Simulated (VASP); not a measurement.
The system is BaHCl.

```
Ba Cl H
1.0
     4.40800    0.00000    0.00000
     0.00000    4.40800    0.00000
     0.00000    0.00000    7.20200
Ba Cl H
2 2 2
Direct
  0.50000 0.00000 0.78500
  0.00000 0.50000 0.21500
  0.50000 0.00000 0.35000
  0.00000 0.50000 0.65000
  0.50000 0.50000 0.00000
  0.00000 0.00000 0.00000
```

* Program: VASP 6.6.1
* Task: relaxation of cell and atoms
* Functional: LDA
* Potentials or basis: VASP PAW LDA potentials, release 64 (Ba_sv, Cl, H)
* Cutoff: 600 eV
* k mesh: 6 × 6 × 4
* Occupations: gaussian, width 0.02 eV
* Spin: no spin polarisation

At the start: pressure -2.6 GPa; volume 23.32 Å³/atom.

Problem. How do energy, volume and symmetry change on relaxing?

Solution. Over 11 steps the energy falls by 16.3 meV/atom and the volume is 21.76 Å³/atom (-6.7 %); space group P4/nmm (No. 129, to 0.05 Å).

The path:
```
step  energy change (eV)  largest force (eV/Å)  pressure (GPa)  volume (Å³)
   1              0.0000                0.2190           -2.60       139.94
   2             -0.0856                0.1558           -0.64       132.41
   3             -0.0912                0.1340            0.07       130.16
   4             -0.0912                0.1319            0.14       129.97
   5             -0.0942                0.0843            0.10       130.06
   6             -0.0959                0.0458            0.06       130.19
   7             -0.0959                0.0426            0.06       130.20
   8             -0.0965                0.0365           -0.02       130.42
   9             -0.0970                0.0195           -0.24       130.97
  10             -0.0972                0.0158           -0.20       130.87
  11             -0.0977                0.0163           -0.12       130.56
```

Final structure:
```cif
data_structure
_symmetry_space_group_name_H-M 'P 1'
_symmetry_Int_Tables_number 1
_cell_length_a 4.3066
_cell_length_b 4.3066
_cell_length_c 7.0396
_cell_angle_alpha 90.000
_cell_angle_beta 90.000
_cell_angle_gamma 90.000
_cell_volume 130.56
loop_
_atom_site_label
_atom_site_type_symbol
_atom_site_fract_x
_atom_site_fract_y
_atom_site_fract_z
_atom_site_occupancy
Ba1 Ba 0.50000 0.00000 0.78959 1
Ba2 Ba 0.00000 0.50000 0.21041 1
Cl1 Cl 0.50000 0.00000 0.34376 1
Cl2 Cl 0.00000 0.50000 0.65624 1
H1 H 0.50000 0.50000 0.00000 1
H2 H 0.00000 0.00000 0.00000 1
```

Run time: the LDA cell relaxation behind this (6 atoms in its input) took 4.6 min on 2 MPI ranks of Intel Xeon Platinum 8488C (Sapphire Rapids). Launch command: `mpirun -np 2 vasp_std > vasp.out`. The host was shared, so the time is rough.
